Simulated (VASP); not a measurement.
A run of VASP 6.6.1:

Contents of INCAR:

```
SYSTEM = SrTe
  ALGO = Fast
  EDIFF = 1E-6
  ENCUT = 520
  GGA = PE
  ISIF = 2
  ISMEAR = 0
  LASPH = .True.
  LCHARG = .False.
  LREAL = .False.
  LWAVE = .False.
  NBANDS = 15
  NELM = 100
  PREC = Accurate
  SIGMA = 0.05
```

The input KPOINTS:

```
k-points
0
Gamma
  10 10 10
  0 0 0
```

The input POSCAR:

```
SrTe
1.0
    4.1033346550      0.2564584159      0.2564584159
    0.2564584159      4.1033346550      0.2564584159
    0.2564584159      0.2564584159      4.1033346550
Sr Te
1 1
Direct
    0.0000000000      0.0000000000      0.0000000000
    0.5000000000      0.5000000000      0.5000000000
```

Potentials or basis: VASP PAW PBE potentials, release 64 (Sr_sv, Te).

Command:

```sh
$ cat potpaw_PBE.64/Sr_sv/POTCAR potpaw_PBE.64/Te/POTCAR > POTCAR
$ mpirun -np 1 vasp_std > vasp.out
```

Hardware: 1 thread of Intel(R) Xeon(R) 6975P-C (Granite Rapids), with other jobs on the host.

Estimate the wall time of this run.

Wall time 36 s on 1 thread of Intel(R) Xeon(R) 6975P-C (Granite Rapids), on a shared host, peak memory 0.27 GiB. Counts: scf iterations 15, k points 116.
